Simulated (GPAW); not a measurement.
Crystal: HfPbO3.

```
Pb Hf O
1.0
     4.15548    0.00000    0.00000
     0.00000    4.15548    0.00000
     0.00000    0.00000    4.15548
Pb Hf O
1 1 3
Direct
  0.00000 0.00000 0.00000
  0.50000 0.50000 0.50000
  0.50000 0.50000 0.00000
  0.50000 0.00000 0.50000
  0.00000 0.50000 0.50000
```

The cell comes from a database or a generator and needn't be the stable form of this composition.

* Program: GPAW 26.7.0
* Task: relaxation of cell and atoms
* Functional: PBEsol
* Dispersion: D4
* Potentials or basis: PAW data sets generated in the run's folder for this functional
* Cutoff: 800 eV
* Basis: pw
* k mesh: 6 × 6 × 6
* Occupations: fermi-dirac, width 0.05 eV
* Spin: no spin polarisation

At the start: pressure -5.4 GPa; volume 14.35 Å³/atom.

Problem. How do energy, volume and symmetry change on relaxing?

Solution. Over 4 steps the energy falls by 7.6 meV/atom and the volume is 13.90 Å³/atom (-3.1 %); space group Pm-3m (No. 221, to 0.05 Å).

The path:
```csv
step,energy change (eV),largest force (eV/Å),pressure (GPa),volume (Å³)
1,0.0000,0.0000,-5.44,71.76
2,-0.0093,0.0000,-4.79,71.46
3,-0.0379,0.0000,0.34,69.37
4,-0.0382,0.0000,-0.01,69.50
```

Final structure:
```yaml
crystal:
  lattice:
    - [4.11146, 0.00000, 0.00000]
    - [0.00000, 4.11146, 0.00000]
    - [0.00000, 0.00000, 4.11146]
  atoms:
    - { symbol: Pb, position: [0.00000, 0.00000, 0.00000] }
    - { symbol: Hf, position: [0.50000, 0.50000, 0.50000] }
    - { symbol: O, position: [0.50000, 0.50000, 0.00000] }
    - { symbol: O, position: [0.50000, 0.00000, 0.50000] }
    - { symbol: O, position: [0.00000, 0.50000, 0.50000] }
```

Caveat: the real-space grid changes only in steps as the cell moves.

The PBEsol+D4 cell relaxation behind this (5 atoms in its input) needed 6 min of wall time on one thread of Intel Xeon at 2.5 GHz (Skylake/Cascade Lake). The host was shared with other jobs.
